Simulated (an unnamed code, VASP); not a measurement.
## AlPt: VASP beside the unnamed code

run.py

```python
from ase import Atoms
from ase.calculators.vasp import Vasp
from ase.dft.dos import DOS

atoms = Atoms(
    ['Pt', 'Al'],
    cell=[[3.091546, 0.0, 0.0], [0.0, 3.091546, 0.0], [0.0, 0.0, 3.091546]],
    scaled_positions=[[0.5, 0.5, 0.5], [0.0, 0.0, 0.0]],
    pbc=True,
)
calc = Vasp(
    directory='calc',
    xc='r2scan+rvv10',
    pp='PBE',
    setups='materialsproject',
    prec='Accurate',
    encut=520,
    ediff=1e-06,
    ismear=-1,
    sigma=0.05,
    lreal=False,
    lasph=True,
    nelm=60,
    algo='Normal',
    isif=2,
    lwave=False,
    lcharg=False,
    lmaxmix=4,
    lmixtau=True,
    lorbit=10,
    kpts=[9, 9, 9],
    gamma=True,
    nbands=14,
)
atoms.calc = calc

print('energy (eV):', atoms.get_potential_energy())
print('free energy (eV):', atoms.get_potential_energy(force_consistent=True))
print('forces (eV/A):')
print(atoms.get_forces())
print('stress (eV/A^3, Voigt):', atoms.get_stress())
print('Fermi level (eV):', calc.get_fermi_level())
dos = DOS(calc, width=0.05, window=(-10, 10), npts=201)
print('E - E_F (eV), DOS (1/eV)')
for e, g in zip(dos.get_energies(), dos.get_dos()):
    print(f'{e:8.3f} {g:10.4f}')
```

Contents of input.yaml:

```yaml
crystal:
  lattice:
    - [3.091546, 0.0, 0.0]
    - [0.0, 3.091546, 0.0]
    - [0.0, 0.0, 3.091546]
  atoms:
    - { symbol: Pt, position: [0.5, 0.5, 0.5] }
    - { symbol: Al, position: [0.0, 0.0, 0.0] }
hamiltonian:
  xc: r2scan
  pseudopotentials: { kind: paw }
  dispersion: rvv10
kpoints:
  mp_grid: { grid: [9, 9, 9] }
scf:
  occupations: { method: fermi_dirac, width: 0.05 }
  n_extra_bands: 6
output:
  forces: true
  stress: true
  eigenvalues: true
  dos: { projected: false, de: 0.05, nscf_kmesh: { grid: [14, 14, 14] } }
  write_density: true
  write_potential: true
  elf: true
  volumetric_format: npy
```

Measurements of this composition are mostly on another form, of space group No. 198.

Alike in both runs: task density of states; functional r2SCAN; dispersion rVV10; k mesh 9 × 9 × 9; occupations fermi-dirac, width 0.05 eV; no spin polarisation.

```csv
,VASP,unnamed code
version,VASP 6.6.1,unnamed code
potentials or method,"VASP PAW PBE potentials, release 64 (Pt, Al)",unnamed-code PAW
plane-wave cutoff (eV),520,500
valence electrons in the cell,13,21
```

The unnamed code gave:

- gap on the k mesh at the Fermi level (eV): none
- pressure (GPa): -6.3

Problem. What did VASP give for the same quantities?

Solution. gap on the k mesh at the Fermi level (eV): none; pressure (GPa): -6.0.

A gap of «none» marks a metal or a gap that the smearing closes. The two sets of potentials don't hold the same shells in valence.

Caveats: pairwise dispersion overbinds metals, which lowers pressure and volume; the PAW data sets were made with another functional, which shifts forces and pressure a little (VASP); the PAW data sets come from PBE, with cores solved anew for the run's functional, which leaves a small shift of forces and pressure (unnamed code); the density of states is complete only up to the lowest level of the last band computed (unnamed code). Spin-orbit coupling is left out, which matters for the levels of Pt.

How long it took:

- unnamed code: 2.6 s of wall time on 2 threads of an Intel Xeon 6975P-C (Granite Rapids), started by `dft run input.yaml --threads 2 --pin off --max-ram 5632MiB --backend cpu --events-out ev --progress --plain --runs-dir out`.

Each time is that of a single run on a shared host, so it is rough. A time includes anything else that the run computed. The unnamed code was a development build. These times show the scale of the cost.
